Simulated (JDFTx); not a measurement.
The system is TaRu.

```
CELL_PARAMETERS angstrom
3.18700 0.00000 0.00000
0.00000 3.18700 0.00000
0.00000 0.00000 3.18700
ATOMIC_POSITIONS crystal
Ta 0.50000 0.50000 0.50000
Ru 0.00000 0.00000 0.00000
```

```yaml
Program: JDFTx 1.7.0 (patched build)
Task: single point
Functional: PBE
Potentials_or_basis: PseudoDojo-SR-PBE-0.5-standard
Cutoff: 1143 eV
Density_cutoff: 9143 eV
k_mesh: 8 × 8 × 8
Occupations: fermi-dirac, width 0.05 eV
Spin: no spin polarisation
```

On this cell: pressure -2.6 GPa; largest force zero by symmetry; band gap on the k mesh none (metal or under the smearing width).

The same run follows on a disturbed copy (atoms moved at random, drawn with an rms of 0.05 Å):

```
Ta Ru
1.0
     3.18700    0.00000    0.00000
     0.00000    3.18700    0.00000
     0.00000    0.00000    3.18700
Ta Ru
1 1
Direct
  0.48425 0.49952 0.50697
  0.99765 0.98340 0.00617
```

**Question.** What changes?

**Answer.** The energy (extrapolated to zero smearing) moves by +4.3 meV/atom; pressure -2.3 GPa; largest force 0.267 eV/Å; band gap on the k mesh none (metal or under the smearing width).

Forces in eV/Å, atoms in the order of the input:
```
Ta   0.172 -0.203 -0.011
Ru  -0.172  0.203  0.011
```

Stress tensor (GPa, compression positive):
```
-2.35 -0.12 -0.01
-0.12 -2.47  0.01
-0.01  0.01 -2.08
```

Time and hardware: of two timed runs behind this (PBE single point; inputs of 2 atoms), the shorter needed 1.7 min of wall time and the longer 12 min, on one thread of Arm Neoverse V1. Launch command: `jdftx -c 1 -i TaRu.in -o TaRu.out`. The hosts were shared, so the times are rough.
